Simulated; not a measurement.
Runs of the program on ScS. The structure is cubic, space group Fm-3m (No. 225). Conventional cell: a = 5.166 Å, b = 5.166 Å, c = 5.166 Å, α = 90.00°, β = 90.00°, γ = 90.00°. Around Sc (site symmetry m-3m) lie 6 S at 2.58 Å. S (site symmetry m-3m) has 6 Sc at 2.58 Å as nearest neighbours.

```csv
task,level,cell,k mesh,cutoff (eV),pressure (GPa),relaxed volume (Å³/atom)
relaxation of cell and atoms,revPBE+D3(BJ),relaxed,9 × 9 × 9,-,0.0,16.73
relaxation of cell and atoms,PBEsol,relaxed,9 × 9 × 9,-,0.0,(a)
relaxation of cell and atoms,PBEsol+D4,relaxed,9 × 9 × 9,-,0.0,16.71
relaxation of cell and atoms,BLYP+D4,relaxed,9 × 9 × 9,-,0.0,17.38
```

Alike in all rows: potentials or basis all-electron LAPW, scalar-relativistic; no spin polarisation; smearing fermi-dirac 0.05 eV; basis error allowed 0.001 eV/atom.

Task: Estimate the missing entries.

Result: (a) 17.04.

Runs at the PBE level aren't shown here.

Time and hardware: 4 timed runs behind this (inputs of 2 atoms) needed 11 to 14 s of wall time each, on one thread of Arm Neoverse V2 or Intel Xeon Platinum 8259CL (Skylake/Cascade Lake). The hosts were shared with other jobs. The program was a development build.
